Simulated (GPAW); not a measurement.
**SnS: dielectric tensor with AM05**

Crystal: SnS.

```
CELL_PARAMETERS angstrom
0.00000 3.26514 3.26514
3.26514 0.00000 3.26514
3.26514 3.26514 0.00000
ATOMIC_POSITIONS crystal
Sn 0.00000 0.00000 0.00000
S 0.25000 0.25000 0.25000
```

Measurements of this composition are mostly on another form, of space group No. 62.

- Program: GPAW 26.7.0
- Task: dielectric tensor
- Functional: AM05
- Potentials or basis: PAW data sets generated in the run's folder for this functional
- Cutoff: 450 eV
- Basis: pw
- k mesh: 6 × 6 × 6
- Occupations: fermi-dirac, width 0.001 eV
- Spin: no spin polarisation
- Response ecut: 80 eV
- Maxiter: 150
- Response k mesh: 18 × 18 × 18
- Response bands: 30
- Kernels: ["RPA"]
- Coarser k mesh: 18 × 18 × 18

| Quantity | Value |
| --- | --- |
| Band gap on the k mesh | 0.33 eV, indirect (least direct gap 0.75 eV) |
| Electronic dielectric tensor (diagonal) | 9.04 |

Electronic dielectric tensor:
```
9.04 0.00 0.00
0.00 9.04 0.00
0.00 0.00 9.04
```

It took 3.4 min on 1 thread of Arm Neoverse V2, with other jobs on the host, peak memory 0.54 GiB.

Caveat: the gap is small at this level, which inflates the dielectric constant; the long-wavelength limit can be off by a per cent or two; spin-orbit coupling is left out, which moves the levels of the heavy elements. A k mesh can miss the band edges.
